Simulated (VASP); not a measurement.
Crystal: Te2Pd (Merenskyite).

```
Te Pd
1.0
     4.03650    0.00000    0.00000
    -2.01825    3.49571    0.00000
     0.00000    0.00000    5.12620
Te Pd
2 1
Direct
  0.66667 0.33333 0.75000
  0.33333 0.66667 0.25000
  0.00000 0.00000 0.00000
```

* Program: VASP 6.6.1
* Task: relaxation of cell and atoms
* Functional: RPBE
* Potentials or basis: VASP PAW PBE potentials, release 64 (Te, Pd)
* Cutoff: 600 eV
* k mesh: 8 × 8 × 5
* Occupations: fermi-dirac, width 0.05 eV
* Spin: no spin polarisation

At the start: pressure 8.8 GPa; volume 24.11 Å³/atom.

**Question.** How do energy, volume and symmetry change on relaxing?

**Answer.** Over 9 steps the energy falls by 64.0 meV/atom and the volume is 26.21 Å³/atom (+8.7 %); space group P-3m1 (No. 164, to 0.05 Å).

The path:
```tsv
step	energy change (eV)	largest force (eV/Å)	pressure (GPa)	volume (Å³)
1	0.0000	1.0229	8.78	72.33
2	-0.0026	0.5444	-5.93	87.05
3	-0.1884	0.0804	-0.24	79.07
4	-0.1884	0.0944	-0.08	78.93
5	-0.1884	0.1090	0.06	78.79
6	-0.1900	0.0860	0.06	78.71
7	-0.1918	0.0281	0.13	78.50
8	-0.1917	0.0112	-0.22	78.82
9	-0.1919	0.0117	-0.03	78.63
```

Final structure:
```yaml
crystal:
  lattice:
    - [4.13485, 0.00000, 0.00000]
    - [-2.06743, 3.58089, 0.00000]
    - [0.00000, 0.00000, 5.31061]
  atoms:
    - { symbol: Te, position: [0.66667, 0.33333, 0.74234] }
    - { symbol: Te, position: [0.33333, 0.66667, 0.25766] }
    - { symbol: Pd, position: [0.00000, 0.00000, 0.00000] }
```

Caveat: the PAW data sets were made with another functional, which shifts forces and pressure a little.

The RPBE cell relaxation behind this (3 atoms in its input) took 2.2 min on one MPI rank of Intel Xeon Platinum 8488C (Sapphire Rapids). Command: `mpirun -np 1 vasp_std > vasp.out`. The host was shared, so the time is rough.
